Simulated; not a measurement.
## Property card for NiI2

The calculation used DFT PBE+D3(BJ), scalar-relativistic, plane waves, PAW.

Settings: cutoff 420 eV, Γ-centred mesh 12×12×12 on the computed 3-atom cell, Gaussian smearing of 0.10 eV; collinear spin from starting moments 1.37 0.25 0.25 μB.

The structure is relaxed at this level of theory with its symmetry kept. Whether it is the stable form of this composition wasn't checked.

```xyz
3
Lattice="1.9514 1.1266 6.4610 -1.9514 1.1266 6.4610 0.0000 -2.2533 6.4610" Properties=species:S:1:pos:R:3 pbc="T T T"
Ni    0.0000    0.0000    0.0000
I     0.0000    0.0000    4.9516
I     0.0000    0.0000   14.4315
```

```
Space group                                                 : R-3m (No. 166)
Volume per atom                                             : 28.41 Å³
Kohn–Sham band gap                                          : 0.04 eV
Löwdin character of the top 1 eV of the valence band        : I 5p 63 %, Ni 3d 35 %
Löwdin character of the lowest 1 eV of the conduction band  : Ni 3d 58 %, I 5p 39 % (semilocal functionals without a Hubbard U place empty 3d levels too low)
Bader charges (e)                                           : Ni (1 in the cell) 0.51, I (2 in the cell) -0.26
Total moment                                                : 1.99 μB per cell
Site moments (μB; atoms counted from 1 over the whole cell) : Ni (atom 1) 1.25, I (atom 2) 0.23, I (atom 3) 0.23
```

Spin-orbit coupling is left out, which matters for the bands of heavy elements. The cell holds one magnetic atom, so it can only be ferromagnetic; an antiferromagnetic order may lie lower.

Only this magnetic start was tried.

A run of the calculation behind this (3 atoms in its input, 3 SCF iterations) took 99 s on one thread of Intel Xeon 6975P-C (Granite Rapids). Command: `dft run input.yaml --threads 1 --pin off --max-ram 2560MiB --backend cpu --events-out ev --progress --plain --runs-dir out`. The host was shared, and the program was a development build.
